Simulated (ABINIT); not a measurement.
# Li2S (Fm-3m) in ABINIT: further runs, part 2 of 2

ABINIT 10.8.3 (patched build). Earlier steps stand in the parts before.

## Step 3: Single point, PBE (cell squeezed)

run.abi reads:

```
# Pseudopotentials
pp_dirpath "./"
pseudos "S.upf, Li.upf"

# Structure
acell 3.9683625909 3.9683625909 3.9683625909 Angstrom
rprim
     0.0000000000     0.7071067812     0.7071067812
     0.7071067812     0.0000000000     0.7071067812
     0.7071067812     0.7071067812     0.0000000000
ntypat 2
znucl 16 3
natom 3
typat 1 2 2
xred
     0.0000000000     0.0000000000     0.0000000000
     0.7500000000     0.7500000000     0.7500000000
     0.2500000000     0.2500000000     0.2500000000
chkprim 0
chksymtnons 0
tolsym 1.0e-6

# Plane-wave basis
ecut 44.0

# k points
kptopt 1
ngkpt 6 6 6
nshiftk 1
shiftk 0.0 0.0 0.0

# Exchange and correlation
ixc 11

# Bands and occupations
nband 10
occopt 3
tsmear 0.05 eV

# SCF cycle
nstep 100
tolvrs 1.0e-10

# Output
iomode 3
prtwf 0
prteig 0
prtebands 0
enunit 1
prtden 1
prtvha 1
prtvclmb 1
prtpot 1
prtelf 1
```

Potentials or basis: PseudoDojo NC SR PBE v0.4 stringent.

Started as:

```bash
$ abinit run.abi > log 2>&1
```

run.abo:

```text
.Version 10.8.3 of ABINIT
 Symmetries : space group Fm -3 m (#225); Bravais cF (face-center cubic)
================================================================================
 Values of the parameters that define the memory need of the present run
     intxc =       0    ionmov =       0      iscf =       7    lmnmax =       6
     lnmax =       6     mgfft =      48  mpssoang =       3    mqgrid =    3001
     natom =       3  nloc_mem =       1    nspden =       1   nspinor =       1
    nsppol =       1      nsym =      48    n1xccc =    2501    ntypat =       2
    occopt =       3   xclevel =       2
       mpw =        4175          nfft =      110592          nkpt =          16
================================================================================
================================================================================

--------------------------------------------------------------------------------
------------- Echo of variables that govern the present computation ------------
--------------------------------------------------------------------------------
 -outvars: echo values of preprocessed input variables --------
            acell      7.4991184651E+00  7.4991184651E+00  7.4991184651E+00 Bohr
              amu      3.20660000E+01  6.94100000E+00
          chkprim           0
      chksymtnons           0
             ecut      4.40000000E+01 Hartree
           enunit           1
              ixc          11
         kptrlatt        6    0    0      0    6    0      0    0    6
          kptrlen      4.49947108E+01
            natom           3
            nband          10
            ngfft          48      48      48
             nkpt          16
            nstep         100
             nsym          48
           ntypat           2
           occopt           3
        prtebands           0
           prteig           0
           prtelf           1
           prtpot           1
         prtvclmb           1
           prtvha           1
            prtwf           0
            rprim      0.0000000000E+00  7.0710678120E-01  7.0710678120E-01
                       7.0710678120E-01  0.0000000000E+00  7.0710678120E-01
                       7.0710678120E-01  7.0710678120E-01  0.0000000000E+00
          spgroup         225
           tolsym      1.00000000E-06
           tolvrs      1.00000000E-10
[... 147 lines left out ...]
    3      1.40302804914290     1.40302804914290     1.40302804914290

 cartesian forces (hartree/bohr) at end:
    1     -0.00000000000000    -0.00000000000000     0.00000000000000
    2      0.00000000000000     0.00000000000000    -0.00000000000000
    3     -0.00000000000000    -0.00000000000000     0.00000000000000
 frms,max,avg= 4.5907512E-31 7.7689185E-31   0.000E+00  0.000E+00  0.000E+00 h/b

 cartesian forces (eV/Angstrom) at end:
    1     -0.00000000000000    -0.00000000000000     0.00000000000000
    2      0.00000000000000     0.00000000000000    -0.00000000000000
    3     -0.00000000000000    -0.00000000000000     0.00000000000000
 frms,max,avg= 2.3606592E-29 3.9949385E-29   0.000E+00  0.000E+00  0.000E+00 e/A
 length scales=  7.499118465099  7.499118465099  7.499118465099 bohr
              =  3.968362590900  3.968362590900  3.968362590900 angstroms
 Fermi (or HOMO) energy (eV) =   3.39644   Average Vxc (eV)=  -8.64405
 Eigenvalues (   eV  ) for nkpt=  16  k points:
 kpt#   1, nband= 10, wtk=  0.00463, kpt=  0.0000  0.0000  0.0000 (reduced coord)
 -42.62766  -42.57595   -9.71279    1.43312    1.43312    1.43312    5.93346    7.67521
   7.67521    7.67521
 prteigrs : prtvol=0 or 1, do not print more k-points.

--- !EnergyTerms
iteration_state     : {dtset: 1, }
comment             : Components of total free energy in Hartree
kinetic             :  1.53465962572716E+01
hartree             :  4.93010584596392E+00
xc                  : -6.72132600309807E+00
Ewald energy        : -1.53194840042903E+01
psp_core            :  5.10157903084075E-01
local_psp           : -1.76859205237931E+01
non_local_psp       : -6.82788284636893E+00
internal            : -2.57677533712308E+01
'-kT*entropy'       :  2.72632601256119E-17
total_energy        : -2.57677533712308E+01
total_energy_eV     : -7.01176289675740E+02
band_energy         : -6.94407500627816E+00
...

 Cartesian components of stress tensor (hartree/bohr^3)
  sigma(1 1)= -6.89245166E-05  sigma(3 2)=  0.00000000E+00
  sigma(2 2)= -6.89245166E-05  sigma(3 1)=  0.00000000E+00
  sigma(3 3)= -6.89245166E-05  sigma(2 1)=  0.00000000E+00

-Cartesian components of stress tensor (GPa)         [Pressure=  2.0278E+00 GPa]
- sigma(1 1)= -2.02782929E+00  sigma(3 2)=  0.00000000E+00
- sigma(2 2)= -2.02782929E+00  sigma(3 1)=  0.00000000E+00
- sigma(3 3)= -2.02782929E+00  sigma(2 1)=  0.00000000E+00

== END DATASET(S) ==============================================================
================================================================================

 -outvars: echo values of variables after computation  --------
            acell      7.4991184651E+00  7.4991184651E+00  7.4991184651E+00 Bohr
           etotal     -2.5767753371E+01
            fcart     -4.9588841505E-32 -8.2648069174E-32  1.1570729684E-31
                       6.4465493956E-31  2.1488497985E-31 -7.7689185024E-31
                      -5.9506609805E-31 -1.3223691068E-31  6.6118455339E-31
            rprim      0.0000000000E+00  7.0710678120E-01  7.0710678120E-01
                       7.0710678120E-01  0.0000000000E+00  7.0710678120E-01
                       7.0710678120E-01  7.0710678120E-01  0.0000000000E+00
           strten     -6.8924516566E-05 -6.8924516566E-05 -6.8924516566E-05
                       0.0000000000E+00  0.0000000000E+00  0.0000000000E+00
           xangst      0.0000000000E+00  0.0000000000E+00  0.0000000000E+00
                       4.2090841474E+00  4.2090841474E+00  4.2090841474E+00
                       1.4030280491E+00  1.4030280491E+00  1.4030280491E+00
             xred      0.0000000000E+00  0.0000000000E+00  0.0000000000E+00
                       7.5000000000E-01  7.5000000000E-01  7.5000000000E-01
                       2.5000000000E-01  2.5000000000E-01  2.5000000000E-01
 Calculation completed.
```

It took 18 s on 1 thread of Arm Neoverse V2, shared host; peak memory 0.09 GiB.

Results:

```yaml
Free_energy: -701.1763 eV
Pressure: 2.0 GPa
Band_gap_on_the_k_mesh: 3.36 eV, indirect (least direct gap 4.50 eV)
Valence_electrons_inside_the_program's_atomic_spheres: S 3.98; Li 2.29
```

A k mesh can miss the band edges.

## Step 4: Single point, PBE

run.abi reads:

```
# Pseudopotentials
pp_dirpath "./"
pseudos "S.upf, Li.upf"

# Structure
acell 3*1.0 Angstrom
rprim
     0.0000000000     2.8445000000     2.8445000000
     2.8445000000     0.0000000000     2.8445000000
     2.8445000000     2.8445000000     0.0000000000
ntypat 2
znucl 16 3
natom 3
typat 1 2 2
xred
     0.0000000000     0.0000000000     0.0000000000
     0.7500000000     0.7500000000     0.7500000000
     0.2500000000     0.2500000000     0.2500000000

# Plane-wave basis
ecut 30.0

# k points
kptopt 1
ngkpt 6 6 6
nshiftk 1
shiftk 0.0 0.0 0.0

# Exchange and correlation
ixc 11

# Bands and occupations
nband 10
occopt 3
tsmear 0.00183747

# SCF cycle
nstep 100
tolvrs 1.0e-10

# Output
iomode 3
prtwf 0
prtden 0
prteig 0
prtebands 0
prtvol 2
```

Potentials or basis: PseudoDojo NC SR PBE v0.4.1 standard.

Started as:

```bash
$ abinit run.abi > log 2>&1
```

run.abo:

```text
.Version 10.8.3 of ABINIT
 Symmetries : space group Fm -3 m (#225); Bravais cF (face-center cubic)
================================================================================
 Values of the parameters that define the memory need of the present run
     intxc =       0    ionmov =       0      iscf =       7    lmnmax =       6
     lnmax =       6     mgfft =      40  mpssoang =       3    mqgrid =    3001
     natom =       3  nloc_mem =       1    nspden =       1   nspinor =       1
    nsppol =       1      nsym =      48    n1xccc =    2501    ntypat =       2
    occopt =       3   xclevel =       2
       mpw =        2457          nfft =       64000          nkpt =          16
================================================================================
================================================================================

--------------------------------------------------------------------------------
------------- Echo of variables that govern the present computation ------------
[... 355 lines left out ...]
================================================================================

 -outvars: echo values of variables after computation  --------
            acell      1.8897261259E+00  1.8897261259E+00  1.8897261259E+00 Bohr
           etotal     -2.5593423761E+01
            fcart      8.1531066450E-32  5.9394842696E-49 -8.1531066450E-32
                       8.1531066450E-32  5.9394842696E-49 -8.1531066450E-32
                      -1.6306213290E-31 -1.1878968539E-48  1.6306213290E-31
            rprim      0.0000000000E+00  2.8445000000E+00  2.8445000000E+00
                       2.8445000000E+00  0.0000000000E+00  2.8445000000E+00
                       2.8445000000E+00  2.8445000000E+00  0.0000000000E+00
           strten      2.4503891828E-05  2.4503891828E-05  2.4503891828E-05
                       0.0000000000E+00  0.0000000000E+00  0.0000000000E+00
           xangst      0.0000000000E+00  0.0000000000E+00  0.0000000000E+00
                       4.2667500000E+00  4.2667500000E+00  4.2667500000E+00
                       1.4222500000E+00  1.4222500000E+00  1.4222500000E+00
             xred      0.0000000000E+00  0.0000000000E+00  0.0000000000E+00
                       7.5000000000E-01  7.5000000000E-01  7.5000000000E-01
                       2.5000000000E-01  2.5000000000E-01  2.5000000000E-01
 Calculation completed.
```

Run time: 10 s. Hardware: 1 thread of Arm Neoverse V2, shared host; peak memory 0.07 GiB.

What came out:

```yaml
Free_energy: -696.4325 eV
Band_gap_on_the_k_mesh: 3.39 eV, indirect (least direct gap 4.29 eV)
Valence_electrons_inside_the_program's_atomic_spheres: S 3.93; Li 2.26
```

Levels at points of the mesh, in eV from the valence-band top:
| k point | band 4 | band 5 | band 6 | band 7 | band 8 | band 9 |
| --- | --- | --- | --- | --- | --- | --- |
| (0.00, 0.00, 0.00) | 0.00 | 0.00 | 0.00 | 4.29 | 6.23 | 6.23 |
| (0.50, 0.00, 0.00) | -2.89 | -0.51 | -0.51 | 6.12 | 6.57 | 6.57 |
| (0.50, 0.50, 0.00) | -2.17 | -1.43 | -1.43 | 3.39 | 7.08 | 11.13 |

Caveat: the cutoff is too short for stress, so the log's stress isn't used.
